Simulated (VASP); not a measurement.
Runs of VASP 6.6.1 on NbRu3. It takes space group Pm-3m (No. 221, cubic). Conventional cell: a = 3.885 Å, b = 3.885 Å, c = 3.885 Å, α = 90.00°, β = 90.00°, γ = 90.00°. Ru (site symmetry 4/mmm) has 8 Ru at 2.75 Å and 4 Nb at 2.75 Å as nearest neighbours. Around Nb (site symmetry m-3m) lie 12 Ru at 2.75 Å. The cell comes from a database or a generator and needn't be the stable form of this composition.

```tsv
task	level	potentials or basis	k mesh	smearing	further INCAR settings	grid for exact exchange (PRECFOCK)	screening parameter	other keys	mesh quality	gap on the mesh (eV)	pressure (GPa)
single point	PBE	VASP PAW PBE potentials, release 64 (Ru_pv, Nb_pv)	7 × 7 × 7	gaussian 0.05 eV	ALGO = Fast; EDIFF = 1e-06	-	-	-	not flagged	none	3.4
atomic charges	PW91	VASP PAW PBE potentials, release 64 (Ru_pv, Nb_sv)	7 × 7 × 7	methfessel-paxton 0.01 eV	ALGO = Normal; EDIFF = 1e-06	-	-	ISMEAR = 1; SIGMA = 0.01	not flagged	none	2.7
atomic charges	HSE06+TS	VASP PAW PBE potentials, release 64 (Ru_pv, Nb_sv)	4 × 4 × 4	fermi-dirac 0.05 eV	ALGO = Normal; EDIFF = 1e-06	Fast	0.2 1/A	-	coarse	none	(a)
single point	PBE	VASP PAW PBE potentials, release 64 (Ru_pv, Nb_pv)	7 × 7 × 7	gaussian 0.05 eV	ALGO = Normal; EDIFF = 1.00e-07	-	-	-	not flagged	none	3.3
```

Alike in all rows: no spin polarisation; cell as given; cutoff (eV) 520.

Question: Fill in the values left out.

Answer: (a) -23.3.

Caveats: some runs use coarse meshes; the PAW data sets were made with another functional, which shifts forces and pressure a little (some runs); atom-pairwise D2, TS and ULG terms overbind metals (some runs); so large a pressure means that the cell lies far from this level's equilibrium, or that cutoff or potentials fall short (some runs); the potentials were made for another functional, which shifts forces and pressure (some runs); pairwise dispersion overbinds metals, which lowers pressure and volume (some runs).

A k mesh can miss the band edges, and the runs leave out spin-orbit coupling on Nb, Ru.

A gap of «none» marks a metal or a gap under the smearing width.

The runs don't all hold the same shells in valence.

Run times: 4 timed runs behind this (inputs of 4 atoms) needed 26 s to 18 min of wall time each, on one MPI rank of Intel Xeon 6975P-C (Granite Rapids). Launch command of the longest: `mpirun -np 1 vasp_std > vasp.out`. The hosts were shared, so the times are rough.
